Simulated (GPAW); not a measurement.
Runs of GPAW 26.7.0 on TlCl. The structure is cubic, space group Pm-3m (No. 221). The conventional cell has a = 3.834 Å, b = 3.834 Å, c = 3.834 Å, α = 90.00°, β = 90.00°, γ = 90.00°. Tl (site symmetry m-3m) has 8 Cl at 3.32 Å as nearest neighbours. Cl (site symmetry m-3m) has 8 Tl at 3.32 Å as nearest neighbours. 

```csv
task,level,potentials or basis,spin,cell,k mesh,smearing,optimizer,fmax,max steps,target pressure,convergence,gap on the mesh (eV),pressure (GPa)
single point,LDA,"the program's PAW data sets (release 1.2.1) made for this functional, pw",off,as given,7 × 7 × 7,gaussian 0.1 eV,-,-,-,-,-,2.31,-3.3
relaxation of cell and atoms,revPBE,"the program's PAW data sets (release 1.2.1) made for this functional, pw",off,relaxed to 10 GPa,7 × 7 × 7,fermi-dirac 0.05 eV,BFGS,0.02 eV/Å,60,10 GPa,density=1e-05 forces=0.0001,(c),10.0
relaxation of cell and atoms,RPBE+D4,"the program's PAW data sets (release 1.2.1) made for this functional, pw",off,relaxed to 1 GPa,7 × 7 × 7,fermi-dirac 0.05 eV,BFGS,0.02 eV/Å,60,1 GPa,density=1e-05 forces=0.0001,2.76,1.0
band structure,BLYP,"PAW data sets generated in the run's folder for this functional, pw",off,as given,7 × 7 × 7,fermi-dirac 0.05 eV,-,-,-,-,-,-,(a)
relaxation of cell and atoms,PBE+D3(BJ),"GPAW PAW data sets (gpaw-data 1.2.1), pw",off,relaxed,7 × 7 × 7,improved-tetrahedron-method,LBFGS,0.05 eV/Å,100,-,density=1e-05 forces=0.0001,2.48,0.2
band structure,PBE,"GPAW PAW data sets (gpaw-data 1.2.1), pw","SOC, no magnetisation",as given,5 × 5 × 5,fermi-dirac 0.05 eV,-,-,-,-,-,-,(b)
band structure,RPBE,"the program's PAW data sets (release 1.2.1) made for this functional, pw",off,as given,7 × 7 × 7,fermi-dirac 0.05 eV,-,-,-,-,-,-,3.4
band structure,PBEsol,"PAW data sets generated in the run's folder for this functional, pw",off,as given,7 × 7 × 7,fermi-dirac 0.05 eV,-,-,-,-,-,-,-1.5
```

Alike in all rows: cutoff (eV) 600.

Q: Estimate the missing entries.

A: (a) 3.5; (b) 1.1; (c) 2.33.

Caveats: spin-orbit coupling is left out, which as a rule narrows the gap of such compounds by several tenths of an eV (some runs); an odd mesh through Γ misses points on the zone boundary, where band edges often lie (some runs); the real-space grid changes only in steps as the cell moves (some runs); spin-orbit coupling is left out, which moves the levels of the heavy elements (some runs); spin-orbit coupling was added after a scalar SCF, so levels and gaps hold it while energy, forces, pressure and moments don't (some runs); this program's spin-orbit splittings come out too wide for heavy elements (some runs).

A k mesh can miss the band edges, and rows without SOC leave out spin-orbit coupling on Tl.

Run times: 8 timed runs behind this (inputs of 2 atoms) needed 13 s to 2.9 min of wall time each (median 63 s), on one thread of Intel Xeon at 2.7 GHz. For example: LDA single point, 13 s; BLYP band structure, 53 s; PBEsol band structure, 63 s; PBE+D3(BJ) cell relaxation, 63 s; RPBE band structure, 79 s; RPBE+D4 cell relaxation, 2.9 min. Each time covers all that its run computed. The hosts were shared, so the times are rough.
